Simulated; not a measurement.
## BaMn2Sb2: single point with PBE

Crystal: BaMn2Sb2.

```
Ba Sb Mn
1.0
    -2.26515    2.26515    6.47191
     2.26515   -2.26515    6.47191
     2.26515    2.26515   -6.47191
Ba Sb Mn
1 2 2
Direct
  0.00000 0.00000 0.00000
  0.36377 0.36377 0.00000
  0.63623 0.63623 0.00000
  0.25000 0.75000 0.50000
  0.75000 0.25000 0.50000
```

The cell is a database's computed one.

| Item | Value |
| --- | --- |
| Program | unnamed code |
| Task | single point |
| Functional | PBE |
| Potentials or basis | built-in PAW |
| Cutoff | 420 eV (not typed: the program's choice for these potentials) |
| k mesh | 7 × 7 × 7 |
| Occupations | fermi-dirac, width 0.05 eV |
| Spin | collinear spin, ferromagnetic start |
| Starting moments | [0.0, 0.0, 0.0, 2.0, 2.0] μB |
| Fixed moment | 4 μB |

```json
{"Pressure": "-5.8 GPa", "Largest force": "0.709 eV/Å", "Net moment": "4.00 μB per cell", "Absolute moment": "5.45 μB per cell", "Site moments": "Ba -0.08; Sb -0.12; Mn +2.28 μB"}
```

Forces on the atoms (eV/Å):
```
Ba   0.000  0.000  0.000
Sb   0.000  0.000 -0.709
Sb   0.000  0.000  0.709
Mn   0.000  0.000  0.000
Mn   0.000  0.000  0.000
```

Stress tensor (GPa, compression positive):
```
-7.11  0.00  0.00
 0.00 -7.11  0.00
 0.00  0.00 -3.18
```

It took 29 s on 2 threads of Arm Neoverse V2, with other jobs on the host, peak memory 0.72 GiB.

Caveat: the total moment is fixed, so each spin has its own Fermi level; only a ferromagnetic start was run, and an antiferromagnetic order may lie lower in energy; the thresholds are loose for stress. Spin-orbit coupling is left out, which matters for the levels of Ba, Sb.
